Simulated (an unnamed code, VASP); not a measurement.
## Mn in VASP and in the unnamed code

The input INCAR:

```
PREC = Accurate
ENCUT = 520
EDIFF = 1E-7
ISMEAR = 0
SIGMA = 0.1
LREAL = F
LASPH = T
NELM = 100
ALGO = Normal
ISIF = 2
LWAVE = F
LCHARG = F
GGA = PE
NBANDS = 20
```

KPOINTS

```
regular mesh
0
Gamma
  18 18 10
```

File POSCAR:

```
Mn
1.0
    2.6150930802      0.0000000000      0.0000000000
   -1.3075465401      2.2647370407      0.0000000000
    0.0000000000      0.0000000000      4.2440196114
Mn
2
Direct
    0.3333333300      0.6666666700      0.2500000000
    0.6666666700      0.3333333300      0.7500000000
```

Input for the unnamed code:

```yaml
crystal:
  lattice:
    - [2.6150930802, 0.0, 0.0]
    - [-1.3075465401, 2.2647370407, 0.0]
    - [0.0, 0.0, 4.2440196114]
  atoms:
    - { symbol: Mn, position: [0.33333333, 0.66666667, 0.25] }
    - { symbol: Mn, position: [0.66666667, 0.33333333, 0.75] }
basis:
  ecutwfc: 420
kpoints:
  mp_grid: { grid: [18, 18, 10] }
hamiltonian:
  xc: pbe
scf:
  occupations: { method: gaussian, width: 0.1 }
output:
  forces: true
  stress: true
  eigenvalues: true
```

Alike in both runs: task single point; functional PBE; k mesh 18 × 18 × 10; occupations gaussian, width 0.1 eV; no spin polarisation.

|  | VASP | unnamed code |
| --- | --- | --- |
| version | VASP 6.6.1 | unnamed code |
| potentials or method | VASP PAW PBE potentials, release 64 (Mn_pv) | scalar-relativistic, plane waves, PAW |
| plane-wave cutoff (eV) | 520 | 420 |
| valence electrons in the cell | 26 | 30 |

|  | VASP | unnamed code | unnamed code less VASP |
| --- | --- | --- | --- |
| gap on the k mesh at the Fermi level (eV) | none | none | - |
| pressure (GPa) | -31.4 | -31.6 | -0.16 |
| largest component of the traceless stress (GPa) | 0.56 | 0.46 | -0.097 |

A gap of «none» marks a metal or a gap that the smearing closes. The two sets of potentials don't hold the same shells in valence.

Caveats: the cell as given lies far from equilibrium; so large a pressure means that the cell lies far from this level's equilibrium, or that cutoff or potentials fall short (VASP); the run has no spin polarisation. Spin polarisation is off, so any magnetic state and its effect on volume and gap are missing.

Time and hardware:

|  | VASP | unnamed code |
| --- | --- | --- |
| wall time | not given | 10 s |
| run on | 1 core | 1 thread |
| processor | Intel Xeon 6975P-C (Granite Rapids) | not recorded |
| launch command | `mpirun -np 1 vasp_std > vasp.out` | `dft run input.yaml --threads 1 --pin off --max-ram 1331MiB --backend cpu --events-out ev --progress --plain --runs-dir out` |

Each run was timed once on a host shared with other jobs, which can slow it. A run may also have computed things that aren't shown. The unnamed code was a development build. These times show the scale of the cost.
